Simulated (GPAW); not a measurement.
MgS (Niningerite):

```
S Mg
1.0
     0.00000    2.60165    2.60165
     2.60165    0.00000    2.60165
     2.60165    2.60165    0.00000
S Mg
1 1
Direct
  0.50000 0.50000 0.50000
  0.00000 0.00000 0.00000
```

| Property | Result |
| --- | --- |
| Program | GPAW 26.7.0 |
| Task | relaxation of cell and atoms |
| Functional | PBEsol |
| Dispersion | D3 |
| Potentials or basis | PAW data sets generated in the run's folder for this functional |
| Cutoff | 800 eV |
| Basis | pw |
| k mesh | 9 × 9 × 9 |
| Occupations | fermi-dirac, width 0.05 eV |
| Spin | no spin polarisation |

At the start: pressure -2.1 GPa; volume 17.61 Å³/atom.

Task: How do energy, volume and symmetry change on relaxing?

Result: Over 3 steps the energy falls by 3.0 meV/atom and the volume is 17.13 Å³/atom (-2.7 %); space group Fm-3m (No. 225, to 0.05 Å).

The path:
| step | energy change (eV) | largest force (eV/Å) | pressure (GPa) | volume (Å³) |
| --- | --- | --- | --- | --- |
| 1 | 0.0000 | 0.0000 | -2.11 | 35.22 |
| 2 | -0.0021 | 0.0000 | -1.74 | 35.04 |
| 3 | -0.0061 | 0.0000 | 0.05 | 34.27 |

Final structure:
```xyz
2
Lattice="0.0000 2.5780 2.5780 2.5780 0.0000 2.5780 2.5780 2.5780 0.0000" Properties=species:S:1:pos:R:3 pbc="T T T"
S     2.5780    2.5780    2.5780
Mg    0.0000    0.0000    0.0000
```

Caveat: the real-space grid changes only in steps as the cell moves.

Cost: the PBEsol+D3 cell relaxation behind this (2 atoms in its input) took 63 s of wall time on one thread of Intel Xeon Platinum 8488C (Sapphire Rapids). The host was shared with other jobs.
